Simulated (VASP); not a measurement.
# Rh (P1) in VASP: reference runs

Aim: a first look at Rh with PBE, on the cell as given.

Program: VASP 6.6.1. These are calculated values, not measurements. Logs are shortened: lines on timing, memory, paths and dates and some standing lists are left out, and cuts for length are marked.

### 1 The cell of the first run

The typed cell holds 4 atoms: a = 3.107 Å, b = 2.802 Å, c = 7.154 Å, α = 82.17°, β = 94.73°, γ = 120.45°.

This isn't the form of Rh at room conditions, which is fcc.

### 2 Single point, PBE (cell sheared at random, sigma 0.1, atoms nudged by 0.01 Å)

INCAR reads:

```
ALGO     = Normal         # electronic algorithm
EDIFF    = 1E-7           # SCF threshold, eV
ENCUT    = 520            # plane-wave cutoff, eV
GGA      = PE             # functional
ISIF     = 2              # what is computed and relaxed
ISMEAR   = -1             # smearing method
LASPH    = T              # aspherical terms in the spheres
LCHARG   = F              # write CHGCAR
LREAL    = F              # projectors in reciprocal space
LWAVE    = F              # write WAVECAR
NBANDS   = 38             # bands
NELM     = 80             # most SCF steps
PREC     = Accurate       # precision mode
SIGMA    = 0.05           # smearing width, eV
```

KPOINTS reads:

```
k-points
0
Gamma
  10 11 4
```

POSCAR reads:

```
Rh
1.0
    3.1039287500      0.0835919300     -0.1082129900
   -1.4795716400      2.3735625700      0.1674081100
   -0.3536983000      0.4276210200      7.1328960000
Rh
4
Direct
    0.9928434800      0.9913238500      0.0003700100
    0.3354022500      0.6668559100      0.2515807400
    0.9961814200      0.0037929900      0.4977627800
    0.6755728500      0.3380272400      0.7502864800
```

Potentials or basis: VASP PAW PBE potentials, release 64 (Rh_pv).

Run with:

```console
$ cat potpaw_PBE.64/Rh_pv/POTCAR > POTCAR
$ mpirun -np 1 vasp_std > vasp.out
```

OUTCAR:

```text
EDIFF = 1E-7
   ENCUT = 520
   GGA = PE
   ISIF = 2
   ISMEAR = -1
   LASPH = T
   LREAL = F
   NELM = 80
   PREC = Accurate

 ion  position               nearest neighbor table
   1  0.993  0.991  0.000-   4 2.31   2 2.33   4 2.51   2 2.55   2 2.55   4 2.59
   2  0.335  0.667  0.252-   3 2.26   1 2.33   3 2.47   1 2.55   1 2.55   3 2.62
   3  0.996  0.004  0.498-   2 2.26   4 2.29   2 2.47   4 2.53   4 2.61   2 2.62
   4  0.676  0.338  0.750-   3 2.29   1 2.31   1 2.51   3 2.53   1 2.59   3 2.61

  LATTYP: Found a triclinic cell.
 ALAT       =     4.8381958690
 B/A-ratio  =     0.5791323869
 C/A-ratio  =     1.5750289955
 COS(alpha) =     0.0330818508
 COS(beta)  =     0.2302120424
 COS(gamma) =     0.8327958997

  Lattice vectors:

 A1 = (  -0.1447854700,  -4.8307170700,  -0.2266032300)
 A2 = (   1.4795716400,  -2.3735625700,  -0.1674081100)
 A3 = (  -1.9780554100,  -2.0295334800,   7.0737008800)

Analysis of symmetry for initial positions (statically):
=====================================================================
 Subroutine PRICEL returns:
 Original cell was already a primitive cell.

 Routine SETGRP: Setting up the symmetry group for a
 triclinic supercell.

 Subroutine GETGRP returns: Found  1 space group operations
 (whereof  1 operations were pure point group operations)
 out of a pool of  2 trial point group operations.

The static configuration has the point symmetry C_1 .

Analysis of symmetry for dynamics (positions and initial velocities):
=====================================================================
 Subroutine PRICEL returns:
 Original cell was already a primitive cell.

 Routine SETGRP: Setting up the symmetry group for a
 triclinic supercell.

 Subroutine GETGRP returns: Found  1 space group operations
 (whereof  1 operations were pure point group operations)
 out of a pool of  2 trial point group operations.

The dynamic configuration has the point symmetry C_1 .

 Subroutine INISYM returns: Found  1 space group operations
 (whereof  1 operations are pure point group operations),
 and found     1 'primitive' translations

----------------------------------------------------------------------------------------

                                     Primitive cell

  volume of cell :      53.1833

  direct lattice vectors                    reciprocal lattice vectors
     3.103928750  0.083591930 -0.108212990     0.316993757  0.197325291  0.003888983
    -1.479571640  2.373562570  0.167408110    -0.012081352  0.415576099 -0.025513092
    -0.353698300  0.427621020  7.132896000     0.005092652 -0.006759898  0.140853300

  length of vectors
     3.106939225  2.801955922  7.154450892     0.373413225  0.416533757  0.141107347

  position of ions in fractional coordinates (direct lattice)
     0.992843480  0.991323850  0.000370010
     0.335402250  0.666855910  0.251580740
     0.996181420  0.003792990  0.497762780
     0.675572850  0.338027240  0.750286480

  ion indices of the primitive-cell ions
   primitive index   ion index
                 1           1
                 2           2
                 3           3
                 4           4

----------------------------------------------------------------------------------------

 KPOINTS: k-points

Automatic generation of k-mesh.
 Grid dimensions read from file:
 generate k-points for:   10   11    4

 Generating k-lattice:

  Cartesian coordinates                     Fractional coordinates (reciprocal lattice)
     0.031699376  0.019732529  0.000388898     0.100000000  0.000000000 -0.000000000
    -0.001098305  0.037779645 -0.002319372     0.000000000  0.090909091  0.000000000
     0.001273163 -0.001689975  0.035213325    -0.000000000  0.000000000  0.250000000

  Length of vectors
     0.037341323  0.037866705  0.035276837

  Shift w.r.t. Gamma in fractional coordinates (k-lattice)
     0.000000000  0.000000000  0.000000000

 Subroutine IBZKPT returns following result:
 ===========================================

 Found    222 irreducible k-points:

 Following reciprocal coordinates:
            Coordinates               Weight
  0.000000  0.000000  0.000000      1.000000
  0.100000  0.000000  0.000000      2.000000
  0.200000  0.000000  0.000000      2.000000
  0.300000  0.000000  0.000000      2.000000
  0.400000  0.000000  0.000000      2.000000
  0.500000 -0.000000  0.000000      1.000000
[... 16 lines left out ...]
 -0.400000  0.181818  0.000000      2.000000
 -0.300000  0.181818  0.000000      2.000000
 [... further k-points ...]
   k-points           NKPTS =    222   k-points in BZ     NKDIM =    222   number of bands    NBANDS=     38
   number of dos      NEDOS =    301   number of ions     NIONS =      4
   total plane-waves  NPLWV =  31104
   dimension x,y,z NGX =    24 NGY =   24 NGZ =   54
   dimension x,y,z NGXF=    48 NGYF=   48 NGZF=  108
   ions per type =               4
   NGX,Y,Z   is equivalent  to a cutoff of  12.84, 14.24, 12.55 a.u.
   NGXF,Y,Z  is equivalent  to a cutoff of  25.68, 28.48, 25.10 a.u.
 SYSTEM =  unknown system
   PREC   = accura    normal or accurate (medium, high low for compatibility)
   ISTART =      0    job   : 0-new  1-cont  2-samecut
   ICHARG =      2    charge: 1-file 2-atom 10-const
   ISPIN  =      1    spin polarized calculation?
   LNONCOLLINEAR =      F non collinear calculations
   LSORBIT =      F    spin-orbit coupling
   LASPH  =      T    aspherical Exc in radial PAW
   ENCUT  =  520.0 eV  38.22 Ry    6.18 a.u.   5.78  5.21 13.30*2*pi/ulx,y,z
   NELM   =     80;   NELMIN=  2; NELMDL= -5     # of ELM steps
   EDIFF  = 0.1E-06   stopping-criterion for ELM
   LREAL  =      F    real-space projection
   EDIFFG = 0.1E-05   stopping-criterion for IOM
   NSW    =      0    number of steps for IOM
   IBRION =     -1    ionic relax: 0-MD 1-quasi-New 2-CG
   NFREE  =      0    steps in history (QN), initial steepest desc. (CG)
   ISIF   =      2    stress and relaxation
   ISYM   =      2    0-nonsym 1-usesym 2-fastsym
   POTIM  = 0.5000    time-step for ionic-motion
   TEBEG  =    0.0;   TEEND  =   0.0 temperature during run
   PSTRESS=    0.0 pullay stress
   NELECT =      60.0000    total number of electrons
   NUPDOWN=      -1.0000    fix difference up-down
   EMIN   =  10.00;   EMAX   =-10.00  energy-range for DOS
   EFERMI =   0.00;   METHOD = LEGACY
   ISMEAR =    -1;   SIGMA  =   0.05  broadening in eV -4-tet -1-fermi 0-gaus
   EFERMI_NEDOS =   21; number of points for ismear=-14 and -15
   IALGO  =     38    algorithm
   IMIX   =      4    mixing-type and parameters
     AMIX     =   0.40;   BMIX     =  1.00
     AMIX_MAG =   1.60;   BMIX_MAG =  1.00
  volume/ion in A,a.u.               =      13.30        89.72
  Fermi-wavevector in a.u.,A,eV,Ry     =   1.704250  3.220566 39.517699  2.904469
  Thomas-Fermi vector in A             =   2.783688
   LORBIT       =      0    0 simple, 1 ext, 2 COOP (PROOUT), +10 PAW based schemes
   GGA     = PE    functional components
   LHFCALC =     F    Hartree Fock is set to
   AEXX    =    0.0000 exact exchange contribution
   IVDW    =     0    specifies the selected vdW correction
   LEPSILON=     F    determine dielectric tensor
   LRPA    =     F    only Hartree local field effects (RPA)
 non-spin polarized calculation
  energy-cutoff  :      520.00
  volume of cell :       53.18
 maximum number of plane-waves:      1457
   NGX = 11   NGY = 11   NGZ = 27

 number of electron      59.9999997 magnetization

 Free energy of the ion-electron system (eV)
  ---------------------------------------------------
  ext. energy  EPLUGINS =         0.00000000
  ---------------------------------------------------
  free energy    TOTEN  =       -25.37827036 eV

  energy without entropy =      -25.32157978  energy(sigma->0) =      -25.34992507

 E-fermi :  12.5819     XC(G=0): -14.1511

 val. band max:       12.5810334977   @ k =   0.3000   0.0909   0.5000
 cond. band min:      12.5843733147   @ k =   0.4000  -0.2727   0.2500
 fundamental gap:      0.0033398171
 Fermi energy:        12.5818753700

 k-point     1 :       0.0000    0.0000    0.0000
  band No.  band energies     occupation
      1     -35.2892      2.00000
      2     -34.6066      2.00000
      3     -34.4486      2.00000
      4     -34.1254      2.00000
      5     -34.0999      2.00000
      6     -34.0094      2.00000
[... 30 lines left out ...]
     37      25.4768      0.00000
     38      26.3965      0.00000

 k-point     2 :       0.1000    0.0000    0.0000
  band No.  band energies     occupation
      1     -35.2780      2.00000
      2     -34.6324      2.00000
      3     -34.4777      2.00000
      4     -34.1630      2.00000
      5     -34.1160      2.00000
      6     -34.0107      2.00000
[... 30 lines left out ...]
     37      25.4471      0.00000
     38      26.2981      0.00000

 k-point     3 :       0.2000    0.0000    0.0000
  band No.  band energies     occupation
      1     -35.2533      2.00000
      2     -34.7020      2.00000
      3     -34.5275      2.00000
      4     -34.2277      2.00000
      5     -34.1081      2.00000
      6     -34.0444      2.00000
[... 30 lines left out ...]
     37      23.8300      0.00000
     38      25.5922      0.00000

 k-point     4 :       0.3000    0.0000    0.0000
  band No.  band energies     occupation
      1     -35.2357      2.00000
      2     -34.7905      2.00000
      3     -34.5372      2.00000
      4     -34.2586      2.00000
      5     -34.1326      2.00000
      6     -34.0635      2.00000
[... 30 lines left out ...]
     37      22.2303      0.00000
     38      23.7485      0.00000
[... 703 lines left out ...]
      4     -34.2892      2.00000
      5     -34.2540      2.00000
      6     -34.1467      2.00000
[... 30 lines left out ...]
     37      22.1706      0.00000
     38      22.2241      0.00000

 k-point    23 :      -0.4000    0.1818    0.0000
  band No.  band energies     occupation
      1     -35.1480      2.00000
      2     -34.9483      2.00000
      3     -34.4825      2.00000
      4     -34.2638      2.00000
      5     -34.1973      2.00000
      6     -34.1403      2.00000
[... 30 lines left out ...]
     37      23.1653      0.00000
     38      23.3043      0.00000

 k-point    24 :      -0.3000    0.1818    0.0000
  band No.  band energies     occupation
      1     -35.1659      2.00000
      2     -34.9153      2.00000
      3     -34.4385      2.00000
      4     -34.2410      2.00000
      5     -34.1395      2.00000
      6     -34.1221      2.00000
[... 30 lines left out ...]
     37      23.9854      0.00000
     38      24.5198      0.00000

 [... further k-points ...]

------------------------ aborting loop because EDIFF is reached ----------------------------------------

  FORCE on cell =-STRESS in cart. coord.  units (eV):
  Direction    XX          YY          ZZ          XY          YZ          ZX
  --------------------------------------------------------------------------------------
  -------------------------------------------------------------------------------------
  Total        9.6127338     10.6355607     27.7659654     -0.3928244     -6.9720114      4.9671665
  in kB      289.5888695    320.4020883    836.4649104    -11.8340497   -210.0356599    149.6386111
  external PRESSURE =     482.1519561 kB  Pullay stress =       0.0000000 kB

 VOLUME and BASIS-vectors are now :
 -----------------------------------------------------------------------------
  energy-cutoff  :      520.00
  volume of cell :       53.18
      direct lattice vectors                 reciprocal lattice vectors
     3.103928750  0.083591930 -0.108212990     0.316993757  0.197325291  0.003888983
    -1.479571640  2.373562570  0.167408110    -0.012081352  0.415576099 -0.025513092
    -0.353698300  0.427621020  7.132896000     0.005092652 -0.006759898  0.140853300

 POSITION                                       TOTAL-FORCE (eV/Angst)
 -----------------------------------------------------------------------------------
      1.61485      2.43612      0.06116         0.214783      0.038954      0.267243
     -0.03458      1.71844      1.86984         0.908952      1.479136     -1.026247
      2.91041      0.30513      3.44333         0.146326     -0.152663      0.630370
      1.33142      1.17964      5.33520        -1.270061     -1.365426      0.128635
 -----------------------------------------------------------------------------------
    total drift:                               -0.000017     -0.000116      0.000066

  FREE ENERGIE OF THE ION-ELECTRON SYSTEM (eV)
  ---------------------------------------------------
  free  energy   TOTEN  =       -25.3782703621 eV

  energy  without entropy=      -25.3215797760  energy(sigma->0) =      -25.34992507
```

Wall time 5.8 min (1 thread of Intel Xeon Platinum 8375C at 2.90GHz (Ice Lake), shared host); peak memory 0.41 GiB.

What came out:

- Free energy: -25.3783 eV
- Pressure: 48.2 GPa
- Largest force: 2.017 eV/Å
- Band gap on the k mesh: none (metal or under the smearing width)

Forces on the atoms (eV/Å):
```
Rh   0.215  0.039  0.267
Rh   0.909  1.479 -1.026
Rh   0.146 -0.153  0.630
Rh  -1.270 -1.365  0.129
```

Levels at points of the mesh, in eV from the Fermi level:
| k point | band 27 | band 28 | band 29 | band 30 | band 31 | band 32 | band 33 | band 34 |
| --- | --- | --- | --- | --- | --- | --- | --- | --- |
| (0.00, 0.00, 0.00) | -1.84 | -1.78 | -1.63 | -1.44 | -0.60 | 0.29 | 0.53 | 1.69 |
| (0.50, 0.00, 0.00) | -0.71 | -0.53 | -0.19 | 0.14 | 0.42 | 0.70 | 1.77 | 2.13 |
| (0.00, 0.00, 0.50) | -1.27 | -0.97 | -0.62 | -0.33 | -0.08 | 0.22 | 0.77 | 1.01 |
| (0.50, 0.00, 0.50) | -0.85 | -0.78 | -0.52 | -0.49 | 0.66 | 0.85 | 1.47 | 1.68 |

Caveat: the pressure on the cell as given is tens of GPa; forces of over 1 eV/Å show positions far from the minimum, so gaps and moduli don't describe the material at rest.
